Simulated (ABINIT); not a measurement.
# InP (F-43m) in ABINIT: further runs, part 2 of 2

ABINIT 10.8.3 (patched build). The steps go on from the part before.

## 4. Band structure, HCTH407

run.abi

```
# Datasets: ground state, then fixed potential
ndtset 2

# Pseudopotentials
pp_dirpath "./"
pseudos "In.GGA_PBE-JTH.xml, P.GGA_PBE-JTH.xml"

# Structure
acell 3*1.0 Angstrom
rprim
     0.0000000000     2.9305000000     2.9305000000
     2.9305000000     0.0000000000     2.9305000000
     2.9305000000     2.9305000000     0.0000000000
ntypat 2
znucl 49 15
natom 2
typat 1 2
xred
     0.0000000000     0.0000000000     0.0000000000
     0.7500000000     0.7500000000     0.7500000000

# Plane-wave basis
ecut 544.227725 eV
pawecutdg 40.0

# Exchange and correlation
ixc 27

# Bands and occupations
occopt 3
tsmear 0.05 eV

# SCF cycle
nstep 100

# Output
iomode 3
prtwf 0
prteig 0
prtebands 0
enunit 1
prtden1 1

# Dataset 1
kptopt1 1
ngkpt1 8 8 8
nshiftk1 1
shiftk1 0.0 0.0 0.0
nband1 13
tolvrs1 1.0e-9

# Dataset 2: bands along G-X-W-K-G-L-U-W-L-K
iscf2 -2
getden2 1
nband2 17
nbdbuf2 2
tolwfr2 1.0e-12
kptopt2 -9
ndivsm2 5
prteig2 1
kptbounds2
     0.0000000000     0.0000000000     0.0000000000
     0.5000000000     0.0000000000     0.5000000000
     0.5000000000     0.2500000000     0.7500000000
     0.3750000000     0.3750000000     0.7500000000
     0.0000000000     0.0000000000     0.0000000000
     0.5000000000     0.5000000000     0.5000000000
     0.6250000000     0.2500000000     0.6250000000
     0.5000000000     0.2500000000     0.7500000000
     0.5000000000     0.5000000000     0.5000000000
     0.3750000000     0.3750000000     0.7500000000
```

Potentials or basis: JTH PAW PBE v2.0.

Run with:

```
$ abinit run.abi > log 2>&1
```

run.abo:

```text
.Version 10.8.3 of ABINIT
 DATASET    1 : space group F-4 3 m (#216); Bravais cF (face-center cubic)
================================================================================
 Values of the parameters that define the memory need for DATASET  1.
     intxc =       0    ionmov =       0      iscf =       7    lmnmax =      18
     lnmax =       6     mgfft =      32  mpssoang =       3    mqgrid =    3001
     natom =       2  nloc_mem =       2    nspden =       1   nspinor =       1
    nsppol =       1      nsym =      24    n1xccc =       1    ntypat =       2
    occopt =       3   xclevel =       2
       mpw =        1475          nfft =       32768          nkpt =          29
 PAW method is used; the additional fine FFT grid is defined by:
   mgfftf=        48    nfftf =    110592
================================================================================
================================================================================

[... 1318 lines left out ...]
  18.82586
 kpt#  87, nband= 17, wtk=  1.00000, kpt=  0.3750  0.3750  0.7500 (reduced coord)
 -10.37925  -10.19235  -10.17941  -10.14670  -10.10807   -4.60393   -0.96309    1.41583
   2.66624    7.25598    9.14532   12.19673   12.43943   13.11986   14.56984   17.66038
  18.54732

== END DATASET(S) ==============================================================
================================================================================

 -outvars: echo values of variables after computation  --------
            acell      1.8897261259E+00  1.8897261259E+00  1.8897261259E+00 Bohr
           etotal1    -6.5282126651E+01
            fcart1    -1.2155660196E-29 -1.2971214238E-46  1.2155660196E-29
                       1.2155660196E-29  1.2971214238E-46 -1.2155660196E-29
            rprim      0.0000000000E+00  2.9305000000E+00  2.9305000000E+00
                       2.9305000000E+00  0.0000000000E+00  2.9305000000E+00
                       2.9305000000E+00  2.9305000000E+00  0.0000000000E+00
           strten1    -1.2093286485E-04 -1.2093286485E-04 -1.2093286485E-04
                       0.0000000000E+00  0.0000000000E+00  0.0000000000E+00
           xangst      0.0000000000E+00  0.0000000000E+00  0.0000000000E+00
                       4.3957500000E+00  4.3957500000E+00  4.3957500000E+00
             xred      0.0000000000E+00  0.0000000000E+00  0.0000000000E+00
                       7.5000000000E-01  7.5000000000E-01  7.5000000000E-01
 Calculation completed.
```

What came out:

- Free energy: -1776.4172 eV
- Band gap on the k mesh: 1.02 eV, direct
- Valence electrons inside the program's atomic spheres: In 11.27; P 1.60

Levels at the corners of the path, in eV from the valence-band top:
```csv
point,band 5,band 6,band 7,band 8,band 9,band 10,band 11,band 12,band 13,band 14
Γ,-14.64,-11.38,0.00,0.00,0.00,1.02,4.28,4.28,4.28,9.33
X,-14.61,-9.10,-5.62,-2.22,-2.22,2.26,2.57,9.66,9.73,9.73
W,-14.63,-9.04,-5.48,-2.78,-2.72,4.45,4.68,5.88,6.64,10.46
K,-14.63,-9.12,-5.48,-3.10,-1.85,2.74,4.63,7.68,7.92,8.60
Γ,-14.64,-11.38,0.00,0.00,0.00,1.02,4.28,4.28,4.28,9.33
L,-14.63,-9.74,-5.53,-0.93,-0.93,1.79,5.04,5.04,7.70,10.09
U,-14.63,-9.12,-5.48,-3.10,-1.85,2.74,4.63,7.68,7.92,8.60
W,-14.63,-9.04,-5.48,-2.78,-2.72,4.45,4.68,5.88,6.64,10.46
L,-14.63,-9.74,-5.53,-0.93,-0.93,1.79,5.04,5.04,7.70,10.09
K,-14.63,-9.12,-5.48,-3.10,-1.85,2.74,4.63,7.68,7.92,8.60
```

Caveat: the cutoff is too short for stress, so the log's stress isn't used; the PAW data sets were made with another functional, which shifts forces and pressure a little; spin-orbit coupling is left out, which moves the levels of the heavy elements.

## 5. Equation of state, OLYP

run.abi

```
# Datasets: one volume each
ndtset 7
getwfk -1
scalecart1 3*0.9795861087
scalecart2 3*0.9864848297
scalecart3 3*0.9932883884
scalecart4 3*1.0000000000
scalecart5 3*1.0066227096
scalecart6 3*1.0131594038
scalecart7 3*1.0196128224

# Pseudopotentials
pp_dirpath "./"
pseudos "In.GGA_PBE-JTH_sp.xml, P.GGA_PBE-JTH.xml"

# Structure
acell 3*1.0 Angstrom
rprim
     0.0000000000     2.9305000000     2.9305000000
     2.9305000000     0.0000000000     2.9305000000
     2.9305000000     2.9305000000     0.0000000000
ntypat 2
znucl 49 15
natom 2
typat 1 2
xred
     0.0000000000     0.0000000000     0.0000000000
     0.7500000000     0.7500000000     0.7500000000

# Plane-wave basis
ecut 544.227725 eV
pawecutdg 40.0

# k points
kptopt 1
ngkpt 8 8 8
nshiftk 1
shiftk 0.0 0.0 0.0

# Exchange and correlation
ixc -110131

# Bands and occupations
nband 8
occopt 3
tsmear 0.00183747

# SCF cycle
nstep 100
tolvrs 1.0e-9

# Output
iomode 3
prtwf 1
prtden 0
prteig 0
prtebands 0
enunit 1
```

Potentials or basis: JTH PAW PBE v2.0 sp.

Run with:

```
$ abinit run.abi > log 2>&1
```

It converged, with:

* Equilibrium volume: 27.41 Å³/atom (rough: see the caveat)
* Bulk modulus: 56 GPa (rough)

Energy against volume, from the lowest point:
| volume (Å³/atom) | energy (meV/atom) |
| --- | --- |
| 23.657 | 116.73 |
| 24.160 | 82.97 |
| 24.663 | 55.78 |
| 25.167 | 34.47 |
| 25.670 | 18.41 |
| 26.173 | 7.08 |
| 26.677 | 0.00 |

Caveat: the cutoff is too short for stress, so the log's stress isn't used; pressures at fixed basis lie under the slope of the energies; the minimum lies near or beyond the end of the volumes run; the PAW data sets were made with another functional, which shifts forces and pressure a little; this set keeps more shells in the core, which shifts pressures and gaps.

## 6. Overview

```csv
task,level,potentials or basis,gap on the mesh (eV)
band structure,BLYP,JTH PAW PBE v2.0,0.58
band structure,LDA-VWN,JTH PAW LDA v2.0 sp,0.58
band structure,HCTH407,JTH PAW PBE v2.0,1.02
equation of state,OLYP,JTH PAW PBE v2.0 sp,-
```

Alike in all rows: no spin polarisation; cell as given; k mesh 8 × 8 × 8; cutoff (eV) 544; smearing fermi-dirac 0.05 eV.

Caveats: the PAW data sets were made with another functional, which shifts forces and pressure a little (some runs); spin-orbit coupling is left out, which moves the levels of the heavy elements (some runs); this set keeps more shells in the core, which shifts pressures and gaps (some runs); pressures at fixed basis lie under the slope of the energies (some runs); the minimum lies near or beyond the end of the volumes run (some runs).

Absolute energies hang on the potentials; compare differences alone.

## 7. Against experiment

Step 2. Against the measured gap of InP, 1.4236 eV (direct; 1.6 K; a printed reference work, data compilation), the calculated 0.58 eV is off by -0.84 eV. Spin-orbit coupling on In is left out. The value is that of BLYP, without temperature or zero-point motion. Semilocal functionals fall short of measured gaps as a rule.

Step 3. Measured gap of InP: 1.4236 eV (direct; 1.6 K; a printed reference work, data compilation). This calculation gives 0.58 eV (-0.85 eV). Spin-orbit coupling on In is left out. The value is that of LDA-VWN, without temperature or zero-point motion. Semilocal functionals fall short of measured gaps as a rule.

Step 4. Against the measured gap of InP, 1.4236 eV (direct; 1.6 K; a printed reference work, data compilation), the calculated 1.02 eV is off by -0.40 eV. Spin-orbit coupling on In is left out. The value is that of HCTH407, without temperature or zero-point motion.
